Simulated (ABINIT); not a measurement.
Li2S:

```
S Li
1.0
     0.00000    2.84450    2.84450
     2.84450    0.00000    2.84450
     2.84450    2.84450    0.00000
S Li
1 2
Direct
  0.00000 0.00000 0.00000
  0.75000 0.75000 0.75000
  0.25000 0.25000 0.25000
```

Base run:

```yaml
Program: ABINIT 10.8.3 (patched build)
Functional: PBEsol
Potentials_or_basis: JTH PAW PBE v2.0
Cutoff: 544 eV
k_mesh: 8 × 8 × 8
Occupations: fermi-dirac, width 0.05 eV
Spin: no spin polarisation
```

Its results: band gap on the k mesh 3.21 eV, indirect (least direct gap 4.11 eV); pressure -1.1 GPa.

After a change of settings the same cell gave: band gap on the k mesh 3.95 eV, indirect (least direct gap 4.09 eV); pressure -0.8 GPa. Which change was it?
A. functional from PBEsol to HCTH407
B. functional from PBEsol to RPBE
C. functional from PBEsol to LDA; potentials or basis from JTH PAW PBE v2.0 to JTH PAW LDA v2.0
D. k mesh from 8 × 8 × 8 to 3 × 3 × 3

D.

Caveats: some runs use coarse meshes; the PAW data sets were made with another functional, which shifts forces and pressure a little; an odd mesh through Γ misses points on the zone boundary, where band edges often lie (some runs).

Not every run made on this cell is shown here.

Cost: 14 timed runs behind this (inputs of 3 atoms) took 6.5 s to 2.6 min of wall time each (median 45 s), on 1 to 4 threads or MPI ranks of various Arm Neoverse and Intel Xeon processors. The hosts were shared with other jobs, which can slow a run.
